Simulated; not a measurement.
A plane-wave DFT run (scalar-relativistic PAW potentials unless the input names others): input and command.

```yaml
crystal:
  lattice:
    - [0.0, 3.2391, 3.2876865]
    - [3.2391, 0.0, 3.2876865]
    - [3.2391, 3.2391, 0.0]
  atoms:
    - { symbol: In, position: [0.0, 0.0, 0.0] }
    - { symbol: Sb, position: [0.75, 0.75, 0.75] }
basis:
  ecutwfc: 420
kpoints:
  mp_grid: { grid: [12, 12, 12] }
hamiltonian:
  xc: pbe
scf:
  occupations: { method: gaussian, width: 0.15 }
  mixing: { algorithm: broyden, beta: 1.5, ndim: 1, preconditioner: none }
  max_iter: 100
output:
  forces: true
  eigenvalues: true
  stress: true
```

```bash
dft run input.yaml --threads 1 --pin off --max-ram 2560MiB --backend cpu --events-out ev --progress --plain --runs-dir out
```

Question: What is wrong with this input?

Answer: The program refuses it, because of mixing far too strong (scf.mixing: not typed → {"algorithm": "broyden", "beta": 1.5, "ndim": 1, "preconditioner": "none"}). Without that key it is accepted.

Abridged log:
```
Error: invalid value for `scf.mixing.beta`: must be finite and in (0, 1]; got 1.5
```